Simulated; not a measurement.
# MoC: response to uniaxial strain along c

An exercise on one series of results from a longer session: the logs are not shown, and one member is left open.

Method: DFT PBEsol, scalar-relativistic, plane waves, PAW.

1 further run of the same task is left out (set aside as unsound or not needed).

## The system as given

It takes space group P-6m2 (No. 187, hexagonal). Conventional cell: a = 2.892 Å, b = 2.892 Å, c = 2.805 Å, α = 90.00°, β = 90.00°, γ = 120.00°. Mo (site symmetry -6m2) is surrounded by 6 C at 2.18 Å. Around C (site symmetry -6m2) lie 6 Mo at 2.18 Å.

Structure file:

```xyz
2
Lattice="2.8918 0.0000 0.0000 -1.4459 2.5044 0.0000 0.0000 0.0000 2.8050" Properties=species:S:1:pos:R:3 pbc="T T T"
Mo    0.0000    0.0000    0.0000
C     0.0000    1.6696    1.4025
```

It goes back to an entry of the Materials Project, which need not be the stable form.

This cell was relaxed beforehand with the same method: volume 10.16 Å³/atom, gap on the mesh none (metal).

The unstrained cell was computed beforehand with the same settings: E(σ→0) = -5144.5888 eV for 2 atoms, gap none (metal).

The first run:

The input, input.yaml:

```yaml
crystal:
  lattice:
    - [2.9026363787, 0.0, 0.0]
    - [-1.4513181893, 2.5137568419, 0.0]
    - [0.0, 0.0, 2.7629278658]
  atoms:
    - { symbol: Mo, position: [0.0, 0.0, 0.0] }
    - { symbol: C, position: [0.3333333333, 0.6666666667, 0.5] }
basis:
  ecutwfc: 420
kpoints:
  mp_grid: { grid: [18, 18, 14] }
hamiltonian:
  xc: pbesol
scf:
  occupations: { method: gaussian, width: 0.1 }
output:
  forces: true
  stress: true
  eigenvalues: true
relax:
  adjacent_minimum: "off"
  f_tol: 0.008
  max_steps: 40
  cell: { stress_tol: 0.05, fix: [c, angles] }
```

Steps of the session up to this table: Strain -1.5 %; The cell strained by +1.5 %; The cell strained by -3.0 %; At +3.0 %; The cell strained by -4.5 %; The cell strained by +4.5 %.

One of the session's tables, all rows but one given; the rest of the session is left out.

Lengths are those of the vectors of the cell that was run; stresses in GPa:

| strain (%) | ΔE (meV/atom) | a (Å) | b (Å) | c (Å) |
| --- | --- | --- | --- | --- |
| -4.5 | 57.8 | 2.921 | 2.921 | 2.679 |
| -3.0 | 24.8 | 2.910 | 2.910 | 2.721 |
| -1.5 | ? | ? | ? | ? |
| +0.0 | 0.0 | 2.892 | 2.892 | 2.805 |
| +1.5 | 5.6 | 2.883 | 2.883 | 2.847 |
| +3.0 | 21.5 | 2.875 | 2.875 | 2.889 |
| +4.5 | 47.1 | 2.867 | 2.867 | 2.931 |

Q: Estimate the row for strain (%) = -1.5 from the others.

Worked estimate for «ΔE (meV/atom)». A straight line through the neighbours (-3.0, 24.8) and (0.0, 0.0) gives 24.8 + (0.0 − 24.8) × (-1.5 + 3.0) / (0.0 + 3.0) = 12.4; a parabola fitted to 4 rows on both sides gives 6.0.

**Answer.** ΔE (meV/atom): 6.0; a (Å): 2.901; b (Å): 2.901; c (Å): 2.763. In «ΔE (meV/atom)» the line misses by +6.4 and the parabola by 0.0.

ΔE is over the unstrained cell. Stress in GPa, positive in compression, on the Cartesian axes of the input. 

Caveats from the session: Warnings in the runs' records: symmetry narrowed by cell relaxation.

Wall times with 2 atoms in the input: PBEsol single point, 6.6 s; PBEsol cell relaxation (7 runs), 61 s to 1.8 min each. They ran on one thread (processor not recorded). This isn't a like-for-like benchmark. The program was a development build.
